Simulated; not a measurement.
A run of the program is set up as follows.

The input input:

```
crystal:
  lattice:
    - [6.24, 0.0, 0.0]
    - [0.0, 6.43, 0.0]
    - [0.0, 0.0, 4.2]
  atoms:
    - { symbol: Ca, position: [0.5, 0.5, 0.5] }
    - { symbol: Ca, position: [0.0, 0.0, 0.0] }
    - { symbol: Cl, position: [0.225, 0.825, 0.5] }
    - { symbol: Cl, position: [0.775, 0.175, 0.5] }
    - { symbol: Cl, position: [0.725, 0.675, 0.0] }
    - { symbol: Cl, position: [0.275, 0.325, 0.0] }
hamiltonian:
  xc: hse06
  pseudopotentials: { kind: paw }
kpoints:
  mp_grid: { grid: [4, 4, 4] }
  band_path:
    path:
      - [[0.0, 0.0, 0.0], [0.0, 0.0, 0.5], [0.5, 0.0, 0.5], [0.5, 0.0, 0.0], [0.0, 0.0, 0.0], [0.0, 0.5, 0.0], [0.0, 0.5, 0.5], [0.5, 0.5, 0.5], [0.5, 0.5, 0.0], [0.0, 0.5, 0.0]]
      - [[0.5, 0.0, 0.0], [0.5, 0.5, 0.0]]
      - [[0.0, 0.5, 0.5], [0.0, 0.0, 0.5]]
      - [[0.5, 0.0, 0.5], [0.5, 0.5, 0.5]]
    npoints: 4
scf:
  occupations: { method: fermi_dirac, width: 0.05 }
  n_extra_bands: 15
output:
  forces: true
  stress: true
  eigenvalues: true
  fatbands: false
```

(1) What does it give for the largest force?

(2) What does it give for the pressure?

Answers

(1) 0.184 eV/Å.

(2) 0.5 GPa.

Caveat: the PAW data sets come from PBE, with cores solved anew for the run's functional, which leaves a small shift of forces and pressure; the thresholds are loose for stress.

The HSE06 band structure behind this (6 atoms in its input) needed 89 s on one NVIDIA H100 GPU, with 2 threads of AMD EPYC 7R13 (Zen 3). The host was shared, and the program was a development build.
